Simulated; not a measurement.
MnO2 (P-3m1), DFT, LDA, PAW with the program's default frozen-core files, scalar-relativistic.

Command: `dft run input.yaml --threads 2 --pin off --max-ram 6144MiB --backend cpu --events-out ev --progress --plain --runs-dir out`

```yaml
crystal:
  lattice:
    - [2.8565781804, 0.0, 0.0]
    - [-1.4282890902, 2.4738692722, 0.0]
    - [0.0, 0.0, 4.6013740589]
  atoms:
    - { symbol: Mn, position: [0.0, 0.0, 0.5], spin: 23.0 }
    - { symbol: O, position: [0.6666666667, 0.3333333333, 0.29370743] }
    - { symbol: O, position: [0.3333333333, 0.6666666667, 0.70629257] }
magnetization:
  spin_polarized: true
  initial_magnetization: 23.0
  spin_locking: { lock_magnetization: hard }
kpoints:
  mp_grid: { grid: [11, 11, 6] }
scf:
  occupations: { method: fermi_dirac, width: 0.03 }
  max_iter: 50
  lower_state_search: "off"
hamiltonian:
  xc: lda
  pseudopotentials: { kind: paw }
output:
  forces: true
  stress: true
  eigenvalues: true
```

Problem. How does this run end?

Solution. Self-consistency was reached. The held moment exceeds what the valence shells can carry, so semicore states are emptied in one spin channel; any energy it gives is meaningless.
```
Warning: output.stress: scf.convergence.dr2_threshold = 1e-7 eV (the SCF's general default) is looser than the 3e-10 eV advised for a printed stress (1e-10 eV for each atom of the cell: 3). What an SCF threshold leaves in a stress goes as its square root, and in the free energy as the threshold itself, and one threshold admits the most on a small cell: of the crystals measured, under no hybrid fun …
Engine: dft
Pseudopotentials: kind: paw
Pseudopotential: Mn, paw, valence charge 15, recommended cutoff 420 eV (normal), Mn.paw
Pseudopotential: O, paw, valence charge 6, recommended cutoff 420 eV (normal), O.paw
Functional definition: SPW92
  exchange = slater_x
  correlation = pw_c
Crystal: 3 atoms, lattice volume = 32.517 Å³
Basis set: ecut = 420 eV, 615 PW (Γ)
Bands: 30, of which v1, the nominal top of the filled ones, is band 14 counted from 1 (13 counted from 0)
Symmetry: 12 space group operations
Space group: P-3m1 (ITA 164), of the structure as read, at distance tolerance 3.2e-5 Å
Magnetic group: BNS 164.85 (UNI 1315), of the structure as read, at distance tolerance 3.2e-5 Å
k-points: 84 of 726
Non-local potential: Mn, projectors of the file, l = 0: 3, l = 1: 2, l = 2: 3, l = 3: 1
Non-local potential: O, projectors of the file, l = 0: 2, l = 1: 2, l = 2: 1
PAW form: soft (Blöchl's): semilocal exchange-correlation on the pseudo side does not see the compensation charge
PAW frozen core: Mn, regenerated for the run's functional, and the local potential with it (the file was generated under x = pbe(κ = 0.804, μ = 0.2195149727645171), c = pbe(β = 0.06672455060314922))
PAW frozen core: O, regenerated for the run's functional, and the local potential with it (the file was generated under x = pbe(κ = 0.804, μ = 0.2195149727645171), c = pbe(β = 0.06672455060314922))
PAW one-centre angular grid: Mn, 590 points (default); XC on 64 Gauss nodes
PAW one-centre angular grid: O, 110 points (default); XC on 64 Gauss nodes
Initial density: superposition of atomic densities (chi_scale 0.1, normalization cell, long waves kept (reshape's long-wave potential 0.12 eV rms))
Starting moments: Σ|m| = 23 μB on 1 of 3 sites
Initial wavefunctions: pseudopotential atomic-orbital guess
Functional: x = slater, c = lda
SCF iter   1: F=—  HF=-4666.624112 eV  |F-HF|=—  |Δ(HF+E_count)|=         —  Δρ=5.69e-1 (↑4.78e-1 ↓5.69e-1)  dr2=3.64e1  dr2_m=7.41e1  M=23.000 μB ∫|m|=23.000 μB  β_m=0.30  ethr=3.10e-3  ⟨swp⟩=7.6  Hψ=23583  notcnv=0
preconditioner: auto → none  [metal: Δε(μ)=0.024 eV  Ē_g=n/a eV  σ=0.030 eV  W_gap=0.19  n_scr=8 (ndim 8)  ℏωp=18.4 eV  f_vac=0.091  D(μ)=5.63/eV (n_scr^D=98)  sad-step TF]
SCF iter   2: F=—  HF=-4675.023413 eV  |F-HF|=—  |Δ(HF+E_count)|=    8.40e0  Δρ=4.13e-1 (↑3.51e-1 ↓4.13e-1)  dr2=2.23e1  dr2_m=3.92e1  M=23.000 μB ∫|m|=23.000 μB  β_m=0.65  ethr=3.10e-3  ⟨swp⟩=3.5  Hψ=12681  notcnv=0  defer=314
[...]
SCF iter  14: F=-4681.495237 eV  HF=-4681.495237 eV  |F-HF|=0.00e0  |Δ(HF+E_count)|=  1.00e-11  Δρ=2.94e-8 (↑2.94e-8 ↓2.77e-8)  dr2=1.03e-12  dr2_m=1.28e-13  M=23.000 μB ∫|m|=23.000 μB  β_m=0.79  ethr=1.00e-12  ⟨swp⟩=1.0  Hψ=10419  notcnv=0
iter 15 did not close the SCF: its close was put off for the readings that it lacked (scf_convergence_deferred on its scf_iter line)
SCF iter  15: F=-4681.495237 eV  HF=-4681.495237 eV  |F-HF|=1.82e-12  |Δ(HF+E_count)|=  9.09e-13  Δρ=9.94e-9 (↑9.94e-9 ↓2.47e-9)  dr2=9.95e-14  dr2_m=8.63e-15  M=23.000 μB ∫|m|=23.000 μB  β_m=0.65  ethr=1.00e-12  ⟨swp⟩=1.0  Hψ=10419  notcnv=0
SCF iter  16: F=-4681.495237 eV  HF=-4681.495237 eV  |F-HF|=2.73e-12  |Δ(HF+E_count)|=  2.73e-12  Δρ=3.23e-9 (↑3.23e-9 ↓4.71e-10)  dr2=2.74e-15  dr2_m=8.69e-16  M=23.000 μB ∫|m|=23.000 μB  ethr=1.00e-12  ⟨swp⟩=1.0  Hψ=10419  notcnv=0
SCF 1 converged in 16 iterations: F = -4681.495237 eV  dr2 = 2.74e-15
  greatest PAW one-centre occupation: 1.791 electrons in one spin orbital (limit 2), on the Mn atom at site 0 (counted from 0), in its partial waves of l = 1
[...]
Harris-Foulkes:  -4681.495237 eV  (|F-HF|=2.73e-12)
Internal energy: -4681.463014 eV  (E = F + TS)
E sigma→0 (E₀):  -4681.479125 eV
Entropy (-TS):   -0.032223 eV (-10.741 meV/atom)
Fermi energy:    -7.574860 (↑ 28.048865, ↓ -43.198586) eV
--- Per-component energies (eV) ---
  E_band       = -310.548853
  E_kinetic    = 700.176093
  E_local      = -3215.532986  (includes V_loc(G=0)·N_el)
  E_nonlocal   = 427.148546
  E_hartree    = 1212.424681
  E_xc         = -261.100000
  E_vxc        = -338.648443  (∫ρ·V_xc dr)
  E_paw        = -1505.672443  (= ΣΔE_a)
  E_vpaw       = -308.546774  (= ΣTr[D̂ρ^β])
  E_aug_tail   = 0.005350  (compensation charges beyond the density's cutoff)
  E_ewald      = -2039.490050
  E_core_change = 0.577796  (= ΣΔE_core)
  E_smearing   = -0.032223  (= −TS)
  E_closure    = -0.000000  (closes the sum)
  Σ components = -4681.495237   (vs F -4681.495237, Δ=0.00e0)
--- Forces (eV/Å), atoms counted from 1 ---
  atom   1  Mn     0.00000000     0.00000000     0.00000000
  atom   2  O      0.00000000     0.00000000   -33.54588853
  atom   3  O     -0.00000000     0.00000000    33.54588853
  max |Σ_I F_I| component: 0.00e0 eV/Å
--- Stress (GPa, compression-positive) ---
      567.668623       0.000000       0.000000
        0.000000     567.668623      -0.000000
        0.000000      -0.000000     362.261909
  P = ⅓ Tr σ = 499.1997 GPa (4991.997 kbar)
--- Band table (eV; the first three rows and the last of 168) ---
  k-point 0 ↑: bands = ["-84.4113", "-53.8937", "-52.7564", "-52.7564", "-23.2839", "-21.7222", "-9.2536", "-9.2536", "-8.3973", "-6.5530", "-6.5530", "-5.7224", "-4.1703", "-4.1703", "-3.2503", "-1.3825", "-1.3825", "9.3058", "13.4753", "18.1594", "21.8166", "21.8166", "25.1340", "25.1340", "26.7742", "26.8068", "31.8882", "31.8882", "33.6184", "33.9695"]
  k-point 1 ↑: bands = ["-84.4113", "-53.8938", "-52.7564", "-52.7564", "-23.2756", "-21.7338", "-9.2527", "-9.2527", "-8.3487", "-6.5576", "-6.5576", "-5.7975", "-4.1705", "-4.1705", "-3.2376", "-1.3808", "-1.3808", "9.4151", "13.2927", "18.3978", "21.8191", "21.8191", "25.0640", "25.0640", "25.4297", "27.8134", "31.9423", "31.9423", "32.6751", "34.4687"]
  k-point 2 ↑: bands = ["-84.4113", "-53.8938", "-52.7565", "-52.7565", "-23.2586", "-21.7575", "-9.2498", "-9.2498", "-8.2420", "-6.5647", "-6.5647", "-5.9454", "-4.1708", "-4.1708", "-3.2131", "-1.3763", "-1.3763", "9.6609", "12.9165", "18.9441", "21.8276", "21.8276", "24.0849", "24.9251", "24.9251", "28.4510", "32.1711", "32.1711", "32.1821", "35.5524"]
  k-point 83 ↓: bands = ["-74.0551", "-43.2467", "-43.2182", "-42.8186", "-9.5015", "-9.4478", "2.3492", "2.3890", "3.6421", "4.2880", "4.3411", "5.3966", "5.8214", "6.9534", "7.1557", "9.3326", "9.4111", "24.0693", "24.0964", "25.1260", "25.1550", "28.0736", "28.9488", "32.1998", "34.4894", "35.5973", "37.3960", "38.8243", "39.2887", "42.0329"]
```

Cost: the run behind this (3 atoms in its input) took 9.2 s of wall time on 2 threads of Arm Neoverse V2, with a peak memory of 0.37 GiB. The host was shared, so the time is rough. The program was a development build.
